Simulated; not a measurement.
# LaTe (Fm-3m): elastic constants with LDA

Aim: the elastic constants of LaTe with LDA.

Everything below comes from runs of the program. Logs are shortened: lines on timing, memory, paths and dates and some standing lists are left out, and cuts for length are marked.

### 1 Starting point

The structure is cubic, space group Fm-3m (No. 225). Conventional cell: a = 6.436 Å, b = 6.436 Å, c = 6.436 Å, α = 90.00°, β = 90.00°, γ = 90.00°. La (site symmetry m-3m) has 6 Te at 3.22 Å as nearest neighbours. Around Te (site symmetry m-3m) lie 6 La at 3.22 Å.

### 2 Elastic constants, LDA, collinear spin, ferromagnetic start

File input.yaml:

```yaml
crystal:
  lattice:
    - [0.0, 3.218, 3.218]
    - [3.218, 0.0, 3.218]
    - [3.218, 3.218, 0.0]
  atoms:
    - { symbol: La, position_ang: [0.0, 0.0, 0.0], spin: 0.5 }
    - { symbol: Te, position_ang: [3.218, 3.218, 3.218] }
kpoints:
  mp_grid: { grid: [5, 5, 5] }
scf:
  occupations: { method: fermi_dirac, width: 0.01 }
hamiltonian:
  xc: lda
  pseudopotentials:
    kind: all_electron
    lapw: { basis_error: 0.001, small_component_spin: dirac_moment }
magnetization:
  spin_polarized: true
output:
  forces: true
  stress: true
elastic:
  mode: clamped_ion
  stencil: two_point
```

Potentials or basis: all-electron LAPW, Dirac moment of small components.

Run with:

```sh
dft run input.yaml --threads 2 --pin off --max-ram 5120MiB --backend cpu --events-out ev --progress --plain --runs-dir out
```

The program printed:

```text
Warning: RAYON_NUM_THREADS=2 ignored (pool sized by the plan → 2); use --threads N
LAPW: plane waves up to 6.775 Å⁻¹, error target 1.0e-3 eV per atom; small_component_spin dirac_moment; Te in spheres of 1.591 Å, 24 of its electrons in bands, Dirac shells []; La in spheres of 1.530 Å, 29 of its electrons in bands, Dirac shells [] (how accurate: hamiltonian.pseudopotentials.lapw.basis_error, Limitations)
Engine: dft, x86_64-unknown-linux-gnu
Pseudopotentials: kind: all_electron
Pseudopotential: La, LAPW, valence charge 29, lapw/all_electron/scalar/gaussian/La, Koelling and Harmon's equation, gaussian nucleus
Pseudopotential: Te, LAPW, valence charge 24, lapw/all_electron/scalar/gaussian/Te, Koelling and Harmon's equation, gaussian nucleus
Functional definition: SPW92
  exchange = slater_x
  correlation = pw_c
Crystal: 2 atoms, lattice volume = 66.648 Å³
Basis set: ecut = 174.87349592445136 eV, 339 PW (Γ), exchange–correlation at level 2
Bands: 33, of which v1, the nominal top of the filled ones, is band 27 counted from 1 (26 counted from 0)
Symmetry: 48 space group operations
Space group: Fm-3m (ITA 225), of the structure as read, at distance tolerance 4.1e-5 Å
Magnetic group: BNS 225.116 (UNI 1618), of the structure as read, at distance tolerance 4.1e-5 Å
k-points: 10 of 125
Non-local potential: La, projectors of the file, none
Non-local potential: Te, projectors of the file, none
Initial density: superposition of atomic densities (chi_scale 0.1, normalization cell, long waves kept (reshape's long-wave potential 0.00 eV rms))
Starting moments: Σ|m| = 0.5 μB on 1 of 2 sites
Initial wavefunctions: plane waves of lowest kinetic energy (no species holds an atomic orbital)
Functional: x = slater, c = lda
SCF 1 converged in 11 iterations: F = -415669.425656 eV  dr2 = 2.53e-14
a single point of the input's cell can leave the moments in the input for a lower state (scf.lower_state_search): this run first made a single point of its cell. This run's own SCFs start from the density of the state that the single point found, with the moments in the input. The single point stayed on the moments in the input.
Initial density: read from a saved state, or passed on in memory by an earlier SCF of this step, an earlier step, the calling program or the single point that the run made first
Stability of the state it starts from, as read at its close in the collinear treatment: not read negative (Ritz values of 1 − χ₀K, real part plus size of imaginary part, from 0.54 to 0.63, by its mixing steps under the symmetry group of the SCF that read it); its run was given moments
Starting moments: Σ|m| = 0.5 μB on 1 of 2 sites; this step starts from the density that it was given
iter 1 solved again at ethr=7.47e-9 eV; its pass at ethr=1.00e-1 eV (dr2=3.96e-6 eV) is discarded
SCF iter   1: F=—  HF=-415669.425656 eV  |F-HF|=—  |Δ(HF+E_count)|=         —  Δρ=3.53e-8 (↑3.53e-8 ↓3.11e-8)  dr2=3.64e-12  dr2_m=1.42e-13  M=0.206 μB ∫|m|=0.206 μB  β_m=0.65  ethr=7.47e-9  ⟨swp⟩=6.0  Hψ=5959  notcnv=0
preconditioner: auto → none  [insulator: Δε(μ)=0.040 eV  Ē_g=11.072 eV  σ=0.010 eV  W_gap=0.69  n_scr=14 (ndim 8)  ℏωp=17.6 eV  f_vac=0.011  D(μ)=3.12/eV (n_scr^D=26)  ε∞_Penn≈3.5]
SCF iter   2: F=—  HF=-415669.425656 eV  |F-HF|=—  |Δ(HF+E_count)|=   1.04e-8  Δρ=4.98e-8 (↑4.98e-8 ↓3.32e-8)  dr2=5.77e-12  dr2_m=4.01e-13  M=0.206 μB ∫|m|=0.206 μB  β_m=0.30  ethr=6.97e-12 (applied; sched 1.00e-12)  ⟨swp⟩=4.0  Hψ=2479  notcnv=0
SCF iter   3: F=—  HF=-415669.425656 eV  |F-HF|=—  |Δ(HF+E_count)|=  5.82e-11  Δρ=2.46e-8 (↑2.46e-8 ↓2.21e-8)  dr2=6.46e-13  dr2_m=2.16e-13  M=0.206 μB ∫|m|=0.206 μB  β_m=0.65  ethr=5.56e-12 (applied; sched 1.00e-12)  ⟨swp⟩=2.0  Hψ=1998  notcnv=0
SCF iter   4: F=—  HF=-415669.425656 eV  |F-HF|=—  |Δ(HF+E_count)|=  5.82e-11  Δρ=1.44e-8 (↑1.44e-8 ↓1.15e-8)  dr2=1.32e-13  dr2_m=8.57e-14  M=0.206 μB ∫|m|=0.206 μB  β_m=0.82  ethr=5.56e-12 (applied; sched 1.00e-12)  ⟨swp⟩=2.0  Hψ=1998  notcnv=0
SCF iter   5: F=—  HF=-415669.425656 eV  |F-HF|=—  |Δ(HF+E_count)|=  1.16e-10  Δρ=9.51e-9 (↑9.51e-9 ↓8.62e-9)  dr2=3.94e-13  dr2_m=3.86e-16  M=0.206 μB ∫|m|=0.206 μB  β_m=0.70  ethr=5.56e-12 (applied; sched 1.00e-12)  ⟨swp⟩=2.0  Hψ=1998  notcnv=0
SCF iter   6: F=—  HF=-415669.425656 eV  |F-HF|=—  |Δ(HF+E_count)|=  2.33e-10  Δρ=8.78e-9 (↑8.78e-9 ↓7.27e-9)  dr2=2.53e-13  dr2_m=9.94e-16  M=0.206 μB ∫|m|=0.206 μB  β_m=0.79  ethr=5.56e-12 (applied; sched 1.00e-12)  ⟨swp⟩=2.0  Hψ=1998  notcnv=0
SCF iter   7: F=—  HF=-415669.425656 eV  |F-HF|=—  |Δ(HF+E_count)|=  2.91e-10  Δρ=6.33e-9 (↑6.33e-9 ↓5.35e-9)  dr2=1.21e-13  dr2_m=7.63e-16  M=0.206 μB ∫|m|=0.206 μB  β_m=0.85  ethr=5.56e-12 (applied; sched 1.00e-12)  ⟨swp⟩=2.0  Hψ=1998  notcnv=0
SCF iter   8: F=—  HF=-415669.425656 eV  |F-HF|=—  |Δ(HF+E_count)|=  5.24e-10  Δρ=3.89e-9 (↑3.89e-9 ↓3.42e-9)  dr2=4.83e-14  dr2_m=5.41e-17  M=0.206 μB ∫|m|=0.206 μB  β_m=0.93  ethr=5.56e-12 (applied; sched 1.00e-12)  ⟨swp⟩=2.0  Hψ=1998  notcnv=0
SCF iter   9: F=-415669.425656 eV  HF=-415669.425656 eV  |F-HF|=2.33e-10  |Δ(HF+E_count)|=  2.33e-10  Δρ=8.90e-10 (↑8.90e-10 ↓7.87e-10)  dr2=2.63e-15  dr2_m=2.68e-18  M=0.206 μB ∫|m|=0.206 μB  ethr=5.56e-12 (applied; sched 1.00e-12)  ⟨swp⟩=2.0  Hψ=1998  notcnv=0
SCF 2 converged in 9 iterations: F = -415669.425656 eV  dr2 = 2.63e-15
Crystal: 2 atoms, lattice volume = 66.515 Å³
Basis set: ecut = 175.10704988557987 eV, 339 PW (Γ), exchange–correlation at level 2
Symmetry: 16 space group operations
k-points: 18 of 125
Initial density: handed on by an earlier stage of this run
[... 60 lines left out ...]
SCF iter   9: F=-415669.425653 eV  HF=-415669.425653 eV  |F-HF|=4.07e-10  |Δ(HF+E_count)|=  1.75e-10  Δρ=2.85e-9 (↑2.85e-9 ↓2.65e-9)  dr2=5.70e-15  dr2_m=3.25e-15  M=0.205 μB ∫|m|=0.205 μB  ethr=5.56e-12 (applied; sched 1.00e-12)  ⟨swp⟩=2.0  Hψ=5386  notcnv=0
SCF 6 converged in 9 iterations: F = -415669.425653 eV  dr2 = 5.70e-15
SCF converged after 9 iterations
Magnetization: 0.2058 μB (26.6029 up, 26.3971 down)
Absolute magnetization: 0.2058 μB (∫|ρ↑−ρ↓|)
Spin contamination: 0.0000 ħ² per cell (⟨S²⟩ above its minimum at these occupations)
Per-site moments (μB) at R_I (Å): [(0.093942160135434, 1.5302996923771521), (0.025322513227589383, 1.591160261109469)]
Free energy (F): -415669.425656 eV
Harris-Foulkes:  -415669.425656 eV  (|F-HF|=2.33e-10)
Internal energy: -415669.424499 eV  (E = F + TS)
E sigma→0 (E₀):  -415669.425077 eV
Entropy (-TS):   -0.001157 eV (-0.578 meV/atom)
Fermi energy:    13.971772 eV
--- Per-component energies (eV) ---
  E_band       = -3478.612044
  E_kinetic    = 441622.835950
  E_xc         = -10013.269177
  E_electrostatic = -847278.991272  (all electrons and nuclei)
  E_smearing   = -0.001157  (= −TS)
  E_closure    = 0.000000  (closes the sum)
  E_atoms      = -415656.869405  (free atoms, spherical and without spin; not in F)
  Σ components = -415669.425656   (vs F -415669.425656, Δ=0.00e0)
  Basis errors (estimates in eV, not in F): energy 3.6e-4 per atom: plane waves 3.5e-4 (2.0e-4 summed), levels above the bands 1.7e-61, relativity 5.0e-9, radial functions 1.2e-5, core shells 4.8e-11; eigenvalues (radial functions only) 4.9e-7; not estimated: angular momenta, meshes, grids; target (lapw.basis_error) 1.0e-3; muffin-tin radii Te 1.591 Å, La 1.530 Å
--- Forces (eV/Å), atoms counted from 1 ---
  atom   1  La    -0.00000000    -0.00000000     0.00000000
  atom   2  Te    -0.00000000    -0.00000000     0.00000000
  max |Σ_I F_I| component: 9.53e-31 eV/Å
--- Stress (GPa, compression-positive) ---
       -2.562976       0.000000      -0.000000
        0.000000      -2.562976       0.000000
       -0.000000       0.000000      -2.562976
  P = ⅓ Tr σ = -2.5630 GPa (-25.630 kbar)
--- Band table (eV; the first three rows and the last of 20) ---
  k-point 0 ↑: bands = ["-245.3140", "-179.1880", "-179.1880", "-179.1880", "-145.4953", "-95.7158", "-95.7158", "-95.7158", "-83.5704", "-83.5704", "-83.5704", "-83.5647", "-83.5647", "-23.3399", "-23.3399", "-23.3165", "-23.3165", "-23.3165", "-19.5049", "-3.1167", "-3.1167", "-3.1167", "1.5597", "11.6436", "11.6436", "11.6436", "13.9092", "13.9092", "13.9092", "14.5999", "14.5999", "14.9012", "15.3306"]
  k-point 1 ↑: bands = ["-245.3140", "-179.1880", "-179.1880", "-179.1880", "-145.4953", "-95.7158", "-95.7158", "-95.7158", "-83.5704", "-83.5704", "-83.5704", "-83.5647", "-83.5647", "-23.3400", "-23.3400", "-23.3164", "-23.3164", "-23.3164", "-19.4971", "-3.3011", "-3.1207", "-3.1207", "1.9324", "10.3113", "10.9045", "10.9045", "13.9854", "14.3378", "14.3378", "15.0740", "15.0740", "15.1580", "15.3351"]
  k-point 2 ↑: bands = ["-245.3140", "-179.1880", "-179.1880", "-179.1880", "-145.4953", "-95.7158", "-95.7158", "-95.7158", "-83.5704", "-83.5704", "-83.5704", "-83.5647", "-83.5647", "-23.3402", "-23.3402", "-23.3163", "-23.3161", "-23.3161", "-19.4845", "-3.5634", "-3.1271", "-3.1271", "2.5524", "8.9054", "10.1602", "10.1602", "14.4967", "14.9374", "14.9374", "15.2030", "15.2030", "15.2911", "15.3425"]
  k-point 9 ↓: bands = ["-245.2883", "-179.1620", "-179.1620", "-179.1620", "-145.4934", "-95.7138", "-95.7138", "-95.7138", "-83.5440", "-83.5440", "-83.5440", "-83.5373", "-83.5373", "-23.3396", "-23.3374", "-23.3135", "-23.3131", "-23.3128", "-19.4306", "-3.3607", "-3.2322", "-3.1637", "2.2561", "9.7647", "10.3846", "10.6288", "14.0047", "14.8320", "15.1376", "15.1428", "15.2204", "15.3251", "15.3335"]
--- Elastic constants: 2 strain directions × 2 members + reference (group order 48) ---
  dense FFT box of the reference and of every strained cell: 20×20×20
  strains applied: 11, 23; error gains: componentwise 1.00 (the most a stress slope's error grows in a printed constant), spectral 1.73 (1 for all six strains in a standard setting)
  C = ∂σ_k/∂η_j (tension-positive GPa; Voigt order 11 22 33 23 13 12):
       116.344     22.235     22.235      0.000      0.000     -0.000
        22.235    116.344     22.235     -0.000     -0.000      0.000
        22.235     22.235    116.344     -0.000     -0.000      0.000
         0.000     -0.000     -0.000      3.793      0.000     -0.000
         0.000     -0.000      0.000     -0.000      3.793      0.000
         0.000     -0.000     -0.000     -0.000     -0.000      3.793
  reference stress σ⁰ (GPa):      2.563      2.563      2.563     -0.000      0.000     -0.000
  no Pulay correction (none for the plane-wave cutoff is built on LAPW): the batch's stresses and constants are at fixed plane waves
  C* (energy form; C + prestress term) asymmetry max|C*_kj − C*_jk| = 3.553e-15 GPa — a small one proves nothing (zero by symmetry where the batch's group is 432, −43m or m−3m); a large one is finite-difference/SCF noise where every solve meets its electron count
  moduli (Voigt/Reuss/Hill, GPa): K = 53.60/53.60/53.60   G = 21.10/6.00/13.55   E = 37.49   ν = 0.383
  mechanically stable: yes (min eigenvalue of sym C = 3.79 GPa)
  where every solve meets its electron count the energy-path curvature estimates C_jj along a normal strain and C_jj − ¼(σ⁰_aa + σ⁰_bb) along a shear (ab), closely only under elastic.basis: deformed
  strain η (Voigt 11):  stress-route row diagonal C_11 = 116.34 GPa, energy-path curvature d²(F+E_count)/dδ²/Ω₀ = 117.19 GPa
         δ    σ_11 (GPa)             F (eV)   n_scf  n_hpsi   n_pw
    -2.000e-3       2.3283     -415669.4276897      10   46541    359
     2.000e-3       2.7937     -415669.4234263      12   53146    359
  strain η (Voigt 23):  stress-route row diagonal C_44 = 3.79 GPa, energy-path curvature d²(F+E_count)/dδ²/Ω₀ = 2.44 GPa
         δ    σ_23 (GPa)             F (eV)   n_scf  n_hpsi   n_pw
    -2.000e-3      -0.0076     -415669.4256535       9   64737    359
     2.000e-3       0.0076     -415669.4256535       9   64796    359
```

Run time: 33 s. Hardware: 2 threads of Intel Xeon 6975P-C (Granite Rapids), shared host; peak memory 0.46 GiB.

Results:

* Free energy: -415669.4257 eV
* Pressure: -2.6 GPa
* Band gap on the k mesh: none (metal or under the smearing width)
* Net moment: 0.21 μB per cell
* Absolute moment: 0.21 μB per cell
* Site moments: La +0.09; Te +0.03 μB
* Clamped-ion elastic constants C11, C12, C44: 116, 22, 4 GPa
* Voigt bulk modulus: 54 GPa

Levels at points of the mesh, in eV from the Fermi level:
Spin up:
```csv
k point,band 23,band 24,band 25,band 26,band 27,band 28,band 29,band 30,band 31,band 32
"(0.00, 0.00, 0.00)",-12.41,-2.33,-2.33,-2.33,-0.06,-0.06,-0.06,0.63,0.63,0.93
```
Spin down:
```csv
k point,band 24,band 25,band 26,band 27,band 28,band 29
"(0.00, 0.00, 0.00)",-2.30,-2.30,-2.30,0.01,0.01,0.01
```

Elastic tensor in Voigt notation (GPa, ions clamped, in the Cartesian axes of the cell as first typed):
```
116  22  22   0   0   0
 22 116  22   0   0   0
 22  22 116   0   0   0
  0   0   0   4   0   0
  0   0   0   0   4   0
  0   0   0   0   0   4
```

Caveat: a metal's response needs a denser mesh; the k mesh is thin for a metal, which can move the energy by tens of meV per atom; elastic constants of metals need much finer meshes, so these are rough. Spin-orbit coupling is left out, which matters for the levels of La, Te.
